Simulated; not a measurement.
Which YAML input does this script hand to the engine? (unnamed code through its Python package)

The script, `scf_thin3.py`:
```python
'''Single point of ThIn3, distorted.'''

from collections import Counter
from collections import defaultdict
import json
import logging
import sys
import warnings

import dft as az
import numpy as np

logging.basicConfig(stream=sys.stdout, format='%(name)s: %(message)s')
log = logging.getLogger('run')
log.setLevel(logging.INFO)

params = {
    'functional': 'pbesol',
    'kspacing': 0.48,
    'ecut': 550,
}

warnings.simplefilter('ignore', az.DeckWarning)

vectors = np.array([
    [4.96, 0.0, 0.0],
    [0.0, 4.96, 0.0],
    [0.0, 0.0, 4.96],
])
structure = (
    az.Lattice.of(vectors)
    .atom('Th', [0.99687, 0.99475, 0.98534])
    .atom('In', [0.99399, 0.50296, 0.49429])
    .atom('In', [0.50907, 0.99602, 0.49976])
    .atom('In', [0.50806, 0.48994, 0.98631])
)

# settings of the run
model = (
    structure.calculation()
    .occupations(az.OccupationsMethod.FERMI_DIRAC)
    .functional(params['functional'])
    .kpoints(spacing=params['kspacing'])
    .basis(params['ecut'])  # a bare number is in eV
    .compute(band_table=True, stress=True, density_of_states={'energy_step': 0.05, 'projected': True})
)
out = model.run(events_out='events.ndjson')
r = out.report
with open('events.ndjson') as stream:
    kinds = Counter(json.loads(line)['event'] for line in stream)
print('events:', {kind: kinds[kind] for kind in ('scf_iter', 'scf_done', 'notice', 'finished')})

for key in ('converged', 'n_iterations', 'n_electrons', 'n_kpoints', 'n_pw', 'n_symmetry_ops', 'free_energy_ev', 'fermi_energy_ev'):
    log.info(f'{key:18s} {r[key]}')

fermi = r['fermi_energy_ev']
log.info('levels less the Fermi level (eV) at the first k-points (first spin channel where there are two)')
for k, levels in list(zip(r['kpoints_frac'], r['eigenvalues_ev']))[:3]:
    log.info('k = ({:.3f}, {:.3f}, {:.3f})'.format(*k))
    print('   ', ' '.join(f'{e - fermi:.3f}' for e in levels))

print(len(r['kpoints_frac']), 'irreducible k-points (fractions, weight)')
for k, weight in list(zip(r['kpoints_frac'], r['kweights']))[:8]:
    print('  {:8.4f} {:8.4f} {:8.4f}'.format(*k), f'{weight:10.6f}')

# the stress is positive in compression
stress = np.array(r['stress_gpa'])
log.info(f'pressure {np.trace(stress) / 3:.3f} GPa')
log.info('stress tensor, GPa, positive in compression')
print(np.round(stress, 3) + 0.0)

dos = out.density_of_states()
energy = np.asarray(dos.energies_ev) - dos.fermi_ev
projected = out.projected_density_of_states()
by_shell = defaultdict(float)
for site in projected.sites:
    for shell in site.shells:
        for part in shell.curves:
            by_shell[f'{site.species} {"spdf"[shell.l]}'] += np.sum(part.g_bin_mean_per_ev, axis=0)
log.info('E - E_F  ' + ' '.join(f'{name:>7s}' for name in by_shell))
for e in np.arange(-6, 6 + 0.1, 1.0):
    log.info(f'{e:7.1f}  ' + ' '.join(f'{np.interp(e, energy, curve):7.3f}' for curve in by_shell.values()))
```

`python scf_thin3.py` gives:
```text
events: {'scf_iter': 6, 'scf_done': 1, 'notice': 2, 'finished': 1}
run: converged          True
run: n_iterations       6
run: n_electrons        51.0
run: n_kpoints          14
run: n_pw               3575
run: n_symmetry_ops     1
run: free_energy_ev     -29633.330088635495
run: fermi_energy_ev    9.91460414807155
run: levels less the Fermi level (eV) at the first k-points (first spin channel where there are two)
run: k = (0.000, 0.000, 0.000)
    -40.075 -17.811 -17.809 -17.808 -13.973 -13.972 -13.971 -13.967 -13.854 -13.853 -13.796 -13.795 -13.794 -13.742 -13.741 -13.636 -13.629 -13.628 -13.628 -7.779 -2.909 -2.907 -0.726 -0.725 -0.717 1.088 1.091 1.095 1.748 1.884 1.886
run: k = (0.000, 0.000, 0.333)
    -40.075 -17.878 -17.818 -17.817 -13.958 -13.907 -13.890 -13.889 -13.835 -13.809 -13.805 -13.781 -13.774 -13.772 -13.742 -13.711 -13.711 -13.674 -13.628 -6.948 -4.759 -2.388 -1.004 -0.998 -0.333 0.342 0.841 0.853 1.718 1.845 1.849
run: k = (0.000, 0.333, 0.000)
    -40.075 -17.877 -17.819 -17.816 -13.957 -13.907 -13.890 -13.888 -13.834 -13.811 -13.806 -13.783 -13.773 -13.772 -13.741 -13.712 -13.711 -13.673 -13.628 -6.945 -4.766 -2.381 -1.003 -0.997 -0.343 0.339 0.840 0.857 1.719 1.846 1.848
14 irreducible k-points (fractions, weight)
    0.0000   0.0000   0.0000   0.037037
    0.0000   0.0000   0.3333   0.074074
    0.0000   0.3333   0.0000   0.074074
    0.0000   0.3333   0.3333   0.074074
    0.0000   0.3333  -0.3333   0.074074
    0.3333   0.0000   0.0000   0.074074
    0.3333   0.0000   0.3333   0.074074
    0.3333   0.0000  -0.3333   0.074074
run: pressure -8.650 GPa
run: stress tensor, GPa, positive in compression
[[-8.637 -0.034  0.042]
 [-0.034 -8.669  0.037]
 [ 0.042  0.037 -8.645]]
run: E - E_F     Th s    Th p    Th d    Th f    In s    In p    In d
run:    -6.0    0.119   0.032   0.147   0.001   0.915   0.515   0.004
run:    -5.0    0.000   0.000   0.000   0.000   0.000   0.000   0.000
run:    -4.0    0.023   0.015   0.212   0.015   0.690   0.276   0.006
run:    -3.0    0.004   0.003   0.144   0.021   0.395   0.061   0.004
run:    -2.0    0.148   0.014   0.230   0.034   0.096   0.934   0.004
run:    -1.0    0.005   0.051   0.731   0.057   0.015   1.594   0.006
run:     0.0    0.113   0.002   1.047   0.297   0.262   0.931   0.011
run:     1.0    0.000   0.017   0.658   3.376   0.107   1.328   0.009
run:     2.0    0.000   0.000   0.000   0.000   0.000   0.000   0.000
run:     3.0    0.000   0.000   0.000   0.000   0.000   0.000   0.000
run:     4.0    0.000   0.000   0.000   0.000   0.000   0.000   0.000
run:     5.0    0.000   0.000   0.000   0.000   0.000   0.000   0.000
run:     6.0    0.000   0.000   0.000   0.000   0.000   0.000   0.000
```

`input.yaml`:
```yaml
crystal:
  lattice:
    - [4.96, 0.0, 0.0]
    - [0.0, 4.96, 0.0]
    - [0.0, 0.0, 4.96]
  atoms:
    - { symbol: Th, position: [0.99687, 0.99475, 0.98534] }
    - { symbol: In, position: [0.99399, 0.50296, 0.49429] }
    - { symbol: In, position: [0.50907, 0.99602, 0.49976] }
    - { symbol: In, position: [0.50806, 0.48994, 0.98631] }
basis:
  ecutwfc: 550.0
kpoints:
  mp_grid: { kspacing: 0.48 }
hamiltonian:
  xc: pbesol
scf:
  occupations: { method: fermi_dirac }
output:
  dos: { de: 0.05, projected: true }
  stress: true
  eigenvalues: true
```

Launched from the shell:
```console
$ dft run input.yaml --threads 1 --pin off --max-ram 3072MiB --backend cpu --events-out ev --progress --plain --runs-dir out
Th: projections on atomic orbitals take those of the free atom [Xe 4f14 5d10] 5f0 6s2 6p6 6d2 7s2, of charge +0.00 (hamiltonian.pseudopotentials.projection_atoms); the dataset's partial waves leave at most 9.8e-5 of an orbital's norm unspanned inside its sphere
Engine: dft, aarch64-unknown-linux-gnu
Pseudopotentials: kind: paw
Pseudopotential: Th, paw, valence charge 12, recommended cutoff 420 eV (normal), Th.paw
Pseudopotential: In, paw, valence charge 13, recommended cutoff 420 eV (normal), In.paw
Functional definition: PBEsol
  exchange = pbesol_x
  correlation = pbesol_c
Crystal: 4 atoms, lattice volume = 122.024 Å³
Basis set: ecut = 550 eV, 3575 PW (Γ)
Bands: 31, of which v1, the nominal top of the filled ones, is band 26 counted from 1 (25 counted from 0)
Symmetry: 1 space group operations
Space group: P1 (ITA 1), of the structure as read, at distance tolerance 5.0e-5 Å
k-points: 14 of 27 (time reversal used)
Non-local potential: Th, projectors of the file, l = 0: 3, l = 1: 2, l = 2: 2, l = 3: 3
Non-local potential: In, projectors of the file, l = 0: 2, l = 1: 2, l = 2: 2, l = 3: 2
PAW form: soft (Blöchl's): semilocal exchange-correlation on the pseudo side does not see the compensation charge
PAW frozen core: Th, regenerated for the run's functional, and the local potential with it (the file was generated under x = pbe(κ = 0.804, μ = 0.2195149727645171), c = pbe(β = 0.06672455060314922))
PAW frozen core: In, regenerated for the run's functional, and the local potential with it (the file was generated under x = pbe(κ = 0.804, μ = 0.2195149727645171), c = pbe(β = 0.06672455060314922))
PAW one-centre angular grid: Th, 590 points (default); XC on 64 Gauss nodes
PAW one-centre angular grid: In, 590 points (default); XC on 64 Gauss nodes
Initial density: superposition of atomic densities (neutral atoms: chi_scale 0, normalization atom), corrected by the library's trained network
Initial wavefunctions: pseudopotential atomic-orbital guess
Functional: x = pbesol(κ = 0.804, μ = 0.12345679012345678), c = pbesol(β = 0.046)
SCF iter   1: F=—  HF=-29633.338160 eV  |F-HF|=—  |Δ(HF+E_count)|=         —  Δρ=3.44e-3  dr2=2.44e-2  ethr=1.77e-3  ⟨swp⟩=6.3  Hψ=1761  notcnv=0
preconditioner: auto → Resta (q_TF=auto, 2.359 Å⁻¹)  ε∞=4.4  [insulator: Δε(μ)=0.403 eV  Ē_g=12.726 eV  σ=0.100 eV  W_gap=0.62  n_scr=26 (ndim 8)  ℏωp=23.5 eV  f_vac=0.000  D(μ)=3.73/eV (n_scr^D=26)  ε∞_Penn≈4.4]
SCF iter   2: F=—  HF=-29633.330913 eV  |F-HF|=—  |Δ(HF+E_count)|=   7.25e-3  Δρ=1.30e-3  dr2=3.07e-3  ethr=4.78e-5  ⟨swp⟩=2.7  Hψ=972  notcnv=0
SCF iter   3: F=—  HF=-29633.330157 eV  |F-HF|=—  |Δ(HF+E_count)|=   7.55e-4  Δρ=3.47e-4  dr2=3.03e-4  ethr=6.03e-6  ⟨swp⟩=2.0  Hψ=729  notcnv=0
SCF iter   4: F=—  HF=-29633.330096 eV  |F-HF|=—  |Δ(HF+E_count)|=   6.15e-5  Δρ=1.02e-4  dr2=2.81e-5  ethr=5.94e-7  ⟨swp⟩=2.0  Hψ=528  notcnv=0
SCF iter   5: F=—  HF=-29633.330089 eV  |F-HF|=—  |Δ(HF+E_count)|=   7.18e-6  Δρ=3.15e-5  dr2=1.33e-6  ethr=5.51e-8  ⟨swp⟩=2.3  Hψ=751  notcnv=0
SCF iter   6: F=-29633.330089 eV  HF=-29633.330089 eV  |F-HF|=1.27e-8  |Δ(HF+E_count)|=   1.21e-7  Δρ=4.99e-6  dr2=3.13e-8  ethr=1.96e-10  ⟨swp⟩=6.1  Hψ=2377  notcnv=0
SCF 1 converged in 6 iterations: F = -29633.330089 eV  dr2 = 3.13e-8
  greatest PAW one-centre occupation: 0.982 electrons in one spin orbital (limit 2), on the In atom at site 3 (counted from 0), in its partial waves of l = 2
SCF converged after 6 iterations
Free energy (F): -29633.330089 eV
Harris-Foulkes:  -29633.330089 eV  (|F-HF|=1.27e-8)
Internal energy: -29633.211444 eV  (E = F + TS)
E sigma→0 (E₀):  -29633.270766 eV
Entropy (-TS):   -0.118644 eV (-29.661 meV/atom)
Fermi energy:    9.914604 eV
--- Per-component energies (eV) ---
  E_band       = -130.198750
  E_kinetic    = 943.477331
  E_local      = -3819.363052  (includes V_loc(G=0)·N_el)
  E_nonlocal   = 1259.632304
  E_hartree    = 1453.339617
  E_xc         = -1024.111273
  E_vxc        = -474.058076  (∫ρ·V_xc dr)
  E_paw        = -24119.588226  (= ΣΔE_a)
  E_vpaw       = -946.565177  (= ΣTr[D̂ρ^β])
  E_aug_tail   = 0.000023  (compensation charges beyond the density's cutoff)
  E_ewald      = -4327.443204
  E_core_change = 0.845036  (= ΣΔE_core)
  E_smearing   = -0.118644  (= −TS)
  E_closure    = -0.000000  (closes the sum)
  Σ components = -29633.330089   (vs F -29633.330089, Δ=0.00e0)
--- Stress (GPa, compression-positive) ---
       -8.636898      -0.034463       0.042145
       -0.034463      -8.668751       0.037083
        0.042145       0.037083      -8.645025
  P = ⅓ Tr σ = -8.6502 GPa (-86.502 kbar)
--- Band table (eV; the first three rows and the last of 14) ---
  k-point 0: bands = ["-30.1608", "-7.8962", "-7.8945", "-7.8936", "-4.0579", "-4.0569", "-4.0564", "-4.0525", "-3.9392", "-3.9380", "-3.8813", "-3.8801", "-3.8798", "-3.8276", "-3.8268", "-3.7209", "-3.7145", "-3.7137", "-3.7133", "2.1354", "7.0051", "7.0076", "9.1882", "9.1895", "9.1976", "11.0026", "11.0056", "11.0093", "11.6628", "11.7987", "11.8005"]
  k-point 1: bands = ["-30.1602", "-7.9634", "-7.9030", "-7.9021", "-4.0433", "-3.9929", "-3.9755", "-3.9740", "-3.9208", "-3.8945", "-3.8903", "-3.8665", "-3.8591", "-3.8571", "-3.8275", "-3.7966", "-3.7959", "-3.7589", "-3.7137", "2.9668", "5.1556", "7.5263", "8.9104", "8.9165", "9.5811", "10.2568", "10.7560", "10.7673", "11.6323", "11.7597", "11.7634"]
  k-point 2: bands = ["-30.1602", "-7.9627", "-7.9041", "-7.9019", "-4.0423", "-3.9925", "-3.9751", "-3.9738", "-3.9194", "-3.8959", "-3.8910", "-3.8685", "-3.8579", "-3.8575", "-3.8266", "-3.7970", "-3.7964", "-3.7588", "-3.7135", "2.9696", "5.1482", "7.5331", "8.9118", "8.9174", "9.5718", "10.2538", "10.7541", "10.7716", "11.6337", "11.7603", "11.7630"]
  k-point 13: bands = ["-30.1591", "-7.9545", "-7.9407", "-7.9383", "-3.9965", "-3.9662", "-3.9633", "-3.9430", "-3.9258", "-3.9234", "-3.8938", "-3.8875", "-3.8591", "-3.8577", "-3.8425", "-3.8396", "-3.7768", "-3.7713", "-3.7264", "4.2528", "5.6673", "5.7284", "7.6228", "8.9512", "8.9943", "9.4532", "11.4347", "11.4478", "11.4561", "11.6390", "11.6442"]
```

What to keep in mind:
- Total energies depend on the potentials; only differences at equal settings carry meaning. A total without «per atom» is that of the cell as typed.
- For a metal this k-point mesh is coarse: on a finer one energies can move by several to tens of meV an atom and pressures by half a GPa or more, differences at one mesh by less.
- The zero of the levels is a convention of the potentials, so an absolute Fermi energy is no work function.
- Projections exist only for the shells that the potentials hold, some of them semicore, and samples at single energies can miss narrow peaks.
- The cell is a database structure, distorted on purpose.
- Gaps and levels are Kohn-Sham values on a finite set of k-points, without spin-orbit coupling.
- The computed bands are complete only to about 1.7 eV above the Fermi level; beyond that the density of states is undercounted.
- The whole script took 10 s on 1 thread of Arm Neoverse V1, with other jobs on the host, peak memory 0.45 GiB.
